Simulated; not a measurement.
A plane-wave DFT run (scalar-relativistic PAW potentials unless the input names others): input and command.

```yaml
crystal:
  lattice:
    - [2.9732041201, -2.9732041201, 0.0]
    - [2.9732041201, 0.0, -2.9732041201]
    - [6.3794209422, 6.3794209422, 6.3794209422]
  atoms:
    - { symbol: Al, position: [0.6666666667, 0.6666666667, 0.3884003312] }
    - { symbol: Al, position: [1.0, 0.0, 0.0776924946] }
    - { symbol: Al, position: [0.3333333333, 0.3333333333, 0.6991081679] }
    - { symbol: Al, position: [0.6666666667, 0.6666666667, 0.8544620862] }
    - { symbol: Al, position: [1.0, 1.0, 0.5437542495] }
    - { symbol: Al, position: [0.3333333333, 0.3333333333, 0.2330464129] }
    - { symbol: Pt, position: [0.0, 0.0, 0.776785127] }
    - { symbol: Pt, position: [0.3333333333, 0.3333333333, 0.4660772904] }
    - { symbol: Pt, position: [0.6666666667, 0.6666666667, 0.1553694537] }
basis:
  ecutwfc: 420
kpoints:
  mp_grid: { grid: [13, 13, 5] }
hamiltonian:
  xc: pbe
scf:
  occupations: { method: gaussian, width: 0.15 }
  mixing_beta: 0.3
  max_iter: 75
output:
  forces: true
  eigenvalues: true
  stress: true
```

```bash
dft run input.yaml --threads 2 --pin off --max-ram 5120MiB --backend cpu --events-out ev --progress --plain --runs-dir out
```

Q: Will this input run?

A: The program refuses it, because of a keyword of another program (scf.mixing_beta: not typed → 0.3). Without that key it is accepted.

Abridged log:
```
Error: YAML parse error: error: line 24 column 3: unknown field `mixing_beta`, expected one of max_iter, algorithm, n_extra_bands, self_checks, convergence, lower_state_search, omitted_lower_state_checks, lower_solution_reach, mixing, occupations, eigensolver, initial_density, exx
  --> <input>:24:3
   |
22 | scf:
23 |   occupations: { method: gaussian, width: 0.15 }
24 |   mixing_beta: 0.3
   |   ^ unknown field `mixing_beta`, expected one of max_iter, algorithm, n_extra_bands, self_checks, convergence, lower_state_search, omitted_lower_state_checks, lower_solution_reach, mixing, occupations, eigensolver, initial_density, exx
25 |   max_iter: 75
26 | output:
   |
```